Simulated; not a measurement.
## Field gradients of Sc2Si2O7 from run to run

Cell of run 1: a COD entry.

```xyz
11
Lattice="3.2515 -4.2490 0.0000 3.2515 4.2490 0.0000 -1.0349 0.0000 4.5662" Properties=species:S:1:pos:R:3 pbc="T T T"
Sc    3.2515   -1.6194    0.0000
Sc    3.2515    1.6194    0.0000
Si    1.0326    0.0000    1.8650
Si    4.4355    0.0000    2.7012
O     1.3122    1.3393    0.9758
O     4.1559    1.3393    3.5904
O     4.1559   -1.3393    3.5904
O     1.3122   -1.3393    0.9758
O    -0.5174    0.0000    2.2831
O     1.8123    0.0000    3.2913
O     3.6558    0.0000    1.2749
```

Atoms are numbered from 1 in the order listed; like atoms form one site, named after its first atom.

Relaxed positions (PBE, cell held):

```
CELL_PARAMETERS angstrom
3.25150 -4.24900 0.00000
3.25150 4.24900 0.00000
-1.03490 0.00000 4.56619
ATOMIC_POSITIONS crystal
Sc 0.69093 0.30907 0.00000
Sc 0.30907 0.69093 0.00000
Si 0.22538 0.22538 0.40779
Si 0.77462 0.77462 0.59221
O 0.07748 0.39571 0.21370
O 0.60429 0.92252 0.78630
O 0.92252 0.60429 0.78630
O 0.39571 0.07748 0.21370
O 0.00000 0.00000 0.50000
O 0.39596 0.39596 0.72211
O 0.60404 0.60404 0.27789
```

All runs are DFT with the program (plane waves and PAW, scalar-relativistic unless spin–orbit coupling is named, Γ-centred meshes, Fermi–Dirac smearing where given) in this cell.

Run 1: PBE, gradients read without the response of the cores, atoms as given; 420 eV, 4×4×5 k-points, smearing 0.02 eV.
Run 2: PBE, gradients read without the response of the cores, atoms relaxed; 420 eV, 4×4×5 k-points, smearing 0.02 eV.
Run 3: r2SCAN, gradients read without the response of the cores, at the relaxed atoms; 500 eV, 4×4×5 k-points, smearing 0.02 eV.

```tsv
run	Si V_zz (η)	O5 V_zz (η)	O9 V_zz (η)
1	1.74 (0.42)	4.84 (0.40)	9.44 (0.13)
2	?	?	?
3	1.86 (0.26)	4.92 (0.34)	9.64 (0.11)
```

V_zz in 10²¹ V/m²; 3 of the 5 sets of like atoms are followed.

**Question.** Estimate the row of run 2.

**Answer.** Si: 1.86 (0.28); O5: 5.01 (0.35); O9: 9.75 (0.10). It lies nearest to run 3, from whose tensors on these sites it differs by 0.20 at most (largest principal value of the difference, on O5). Taken one at a time, the positions of the atoms (as given or relaxed) move the tensors on these sites by up to 0.31 (largest principal value of the change, on O9), the functional (r2SCAN with its higher cutoff) by 0.20 (O5).

In runs 1, 3 the atoms aren't at the calculated equilibrium (largest force 0.43, 0.41 eV/Å). The cell isn't the equilibrium one in run 1 (calculated pressure 6 GPa), and the entry's cell may itself be off.

Timing: 3 timed runs behind this (inputs of 11 atoms) took 6.9 to 17 s of wall time each, on one thread of Intel Xeon 6975P-C (Granite Rapids). Launch command: `dft run input.yaml --threads 1 --pin off --max-ram 3072MiB --backend cpu --events-out ev --progress --plain --runs-dir out`. The hosts were shared with other jobs. The program was a development build.
